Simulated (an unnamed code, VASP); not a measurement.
One calculation of GaAs, two programs

Contents of INCAR:

```
SYSTEM = GaAs
PREC = Accurate
ENCUT = 600
EDIFF = 1E-7
ISMEAR = -1
SIGMA = 0.05
LREAL = .FALSE.
LASPH = .TRUE.
NELM = 80
ALGO = Fast
ISIF = 3
LWAVE = .FALSE.
LCHARG = .FALSE.
GGA = B5
ALDAX = 1.0
AGGAX = 1.0
AGGAC = 1.0
ALDAC = 0.0
IVDW = 13
VDW_S6 = 1.0
VDW_S8 = 2.34076671
VDW_A1 = 0.44488865
VDW_A2 = 4.0933009
IBRION = 2
NSW = 60
EDIFFG = -0.01
```

Contents of KPOINTS:

```
Automatic mesh
0
G
  8 8 4
  0 0 0
```

Contents of POSCAR:

```
GaAs
1.0
    3.9935904432      0.0000000000      0.0000000000
   -1.9967952216      3.4585507761      0.0000000000
    0.0000000000      0.0000000000      6.5861091900
As Ga
2 2
Direct
    0.6666666667      0.3333333333      0.8740159000
    0.3333333333      0.6666666667      0.3740159000
    0.6666666667      0.3333333333      0.4999841000
    0.3333333333      0.6666666667      0.9999841000
```

The input input.yaml:

```yaml
crystal:
  lattice:
    - [3.9935904432, 0.0, 0.0]
    - [-1.9967952216, 3.4585507761, 0.0]
    - [0.0, 0.0, 6.58610919]
  atoms:
    - { symbol: As, position: [0.6666666667, 0.3333333333, 0.8740159] }
    - { symbol: As, position: [0.3333333333, 0.6666666667, 0.3740159] }
    - { symbol: Ga, position: [0.6666666667, 0.3333333333, 0.4999841] }
    - { symbol: Ga, position: [0.3333333333, 0.6666666667, 0.9999841] }
hamiltonian:
  xc: blyp
  pseudopotentials: { kind: paw }
  dispersion: d4
kpoints:
  mp_grid: { grid: [8, 8, 4] }
scf:
  occupations: { method: fermi_dirac, width: 0.05 }
output:
  forces: true
  stress: true
  write_density: true
  write_potential: true
  elf: true
  volumetric_format: npy
relax:
  f_tol: 0.01
  max_steps: 40
  cell: { stress_tol: 0.05 }
```

Measurements of this composition are mostly on another form, of space group No. 216.

Alike in both runs: task relaxation of cell and atoms; functional BLYP; dispersion D4; k mesh 8 × 8 × 4; occupations fermi-dirac, width 0.05 eV; no spin polarisation.

|  | VASP | unnamed code |
| --- | --- | --- |
| version | VASP 6.6.1 | unnamed code |
| potentials or method | VASP PAW PBE potentials, release 64 (As, Ga_d) | unnamed-code PAW |
| plane-wave cutoff (eV) | 600 | 420 |
| valence electrons in the cell | 36 | 56 |

```csv
,VASP,unnamed code,unnamed code less VASP
"gap on the k mesh at the Fermi level, each at its own relaxed structure (eV)",0.26,0.25,-0.009
relaxed volume (Å³/atom),22.99,22.87,-0.120
relaxed cell length with the largest relative difference (Å),4.006,3.998,-0.0080
```

The two sets of potentials don't hold the same shells in valence.

Caveats: the PAW data sets were made with another functional, which shifts forces and pressure a little (VASP); the plane-wave basis is chosen anew once the cell has moved, so the energies of steps on either side of that aren't comparable (unnamed code); the PAW data sets come from PBE, with cores solved anew for the run's functional, which leaves a small shift of forces and pressure (unnamed code). Expect the measured gap to be larger: semilocal functionals such as BLYP lack the derivative discontinuity.

Cost of the runs:

- unnamed code: 28 s of wall time on 2 threads of an Intel Xeon at 2.5 GHz (Skylake/Cascade Lake), started by `dft run input.yaml --threads 2 --pin off --max-ram 5632MiB --backend cpu --events-out ev --progress --plain --runs-dir out`.

Each run was timed once on a host shared with other jobs, which can slow it. The unnamed code's time covers its whole relaxation, of 4 steps. The unnamed code was a development build. These times show the scale of the cost.
